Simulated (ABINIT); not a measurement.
Input of an ABINIT 10.8.3 (patched build) run:

The input run.abi:

```
pp_dirpath "./"
pseudos "Pb.LDA_PW-JTH_sp.xml, O.LDA_PW-JTH.xml"

acell 3*1.0 Angstrom
rprim
     3.9900000000     0.0000000000     0.0000000000
     0.0000000000     3.9900000000     0.0000000000
     0.0000000000     0.0000000000     5.0100000000
ntypat 2
znucl 82 8
natom 4
typat 1 1 2 2
xred
     0.5000000000     0.0000000000     0.7600000000
     0.0000000000     0.5000000000     0.2400000000
     0.5000000000     0.5000000000     0.0000000000
     0.0000000000     0.0000000000     0.0000000000

ecut 19.0
pawecutdg 38.0

kptopt 1
ngkpt 5 5 4
nshiftk 1
shiftk 0.0 0.0 0.0

ixc 7

nband 14
occopt 3
tsmear 0.05 eV

nstep 100
tolvrs 1.0e-9

iomode 3
prtwf 0
prteig 0
prtebands 0
prtden 1
prtvha 1
prtvclmb 1
prtpot 1
```

Potentials or basis: JTH PAW LDA v2.0 sp.

Command:

```bash
$ abinit run.abi > log 2>&1
```

Task: Estimate the pressure.

Result: -1.6 GPa.

Task: Predict the band gap on the k mesh.

Result: 1.56 eV, indirect (least direct gap 2.23 eV).

Task: Predict the largest force.

Result: 0.255 eV/Å.

Stress tensor (GPa, compression positive):
```
-1.33  0.00  0.00
 0.00 -1.33  0.00
 0.00  0.00 -2.18
```

Caveat: spin-orbit coupling is left out, which as a rule narrows the gap of such compounds by several tenths of an eV; this set keeps more shells in the core, which shifts pressures and gaps; an odd mesh through Γ misses points on the zone boundary, where band edges often lie.

A run of the LDA single point behind this (4 atoms in its input) needed 7.5 s (wall time) on 4 MPI ranks of Arm Neoverse V2. Launch command: `mpirun --bind-to none -np 4 abinit run.abi > log 2>&1`. The host was shared with other jobs, which can slow a run.
